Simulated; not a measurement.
Level of theory: DFT r2SCAN, scalar-relativistic, plane waves, PAW. All cells share a 500 eV cutoff and Γ-centred k meshes spaced at most 0.3 Å⁻¹ (0.19 for metals, 2π included).

These are static lattice energies at zero pressure. The comparison covers the computed candidates alone. The k mesh leaves about 4 meV/atom of noise in metals. Spin–orbit coupling is left out. No run is spin-polarised.

17 distinct structures were compared, and only named types are asked about.

(1) Which is lower for W, the hcp or the samarium (9R) structure, and by how much?

(2) Which is lower for W, the alpha-mercury or the dhcp structure, and by how much?

(3) Which is lower for W, the indium (bct) or the alpha-mercury structure, and by how much?

## Answers

(1) The samarium (9R) structure, by 13 meV/atom. It takes 16.3 Å³/atom against 16.3.

(2) The alpha-mercury structure, by 88 meV/atom. It takes 16.3 Å³/atom against 16.3.

(3) The indium (bct) structure, by 47 meV/atom. It takes 16.3 Å³/atom against 16.3.

Timing: 27 of the runs behind this (r2SCAN cell relaxation) took 8.8 s to 74 min of wall time each (median 83 s), on 1 to 4 threads of various AMD EPYC, Arm Neoverse and Intel Xeon processors (where recorded). Some hosts were shared with other jobs. The program was a development build.
